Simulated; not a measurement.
## Debugging a calculation of AlNi

Intended: AlNi, r2SCAN, plane waves and PAW. The input:

```yaml
crystal:
  lattice:
    - [1.938694, -1.95319015, 0.0]
    - [1.938694, 1.95319015, 0.0]
    - [0.0, 0.0, 3.0994300413]
  atoms:
    - { symbol: Al, position: [0.0, 0.0, 0.0], spin: 2.0 }
    - { symbol: Ni, position: [0.5, 0.5, 0.5] }
basis:
  ecutwfc: 500
kpoints:
  mp_grid: { grid: [16, 16, 14] }
hamiltonian:
  xc: r2scan
scf:
  occupations: { method: gaussian, width: 0.1 }
output:
  forces: true
  stress: true
  eigenvalues: true
  populations: true
magnetization:
  spin_polarized: false
```

Command:

```bash
dft run input.yaml --threads 1 --pin off --max-ram 2560MiB --backend cpu --events-out ev --progress --plain --runs-dir out
```

The program printed:

```text
Error: inconsistent input (magnetization.spin_polarized): false but per-atom `spin:`, `per_species`, `initial_magnetization`, `magnetic_field`, or `spin_locking` is set
```

**Question.** Why did this happen?

**Answer.** The fault is starting moments without spin polarisation. Moments need two spin channels. The cure is the moments removed, as this run is meant to be without spin (a magnetic crystal would need spin polarisation switched on instead).

The change to the input:

```diff
 crystal:
   atoms:
-    - { symbol: Al, position: [0.0, 0.0, 0.0], spin: 2.0 }
+    - { symbol: Al, position: [0.0, 0.0, 0.0] }
-magnetization:
-  spin_polarized: false
```

Result of the mended run: no gap, a pressure of 0.56 GPa.

The mended run took 70 s on 1 thread of Intel(R) Xeon(R) Processor @ 2.50GHz (Skylake/Cascade Lake), with other jobs on the host, peak memory 0.57 GiB.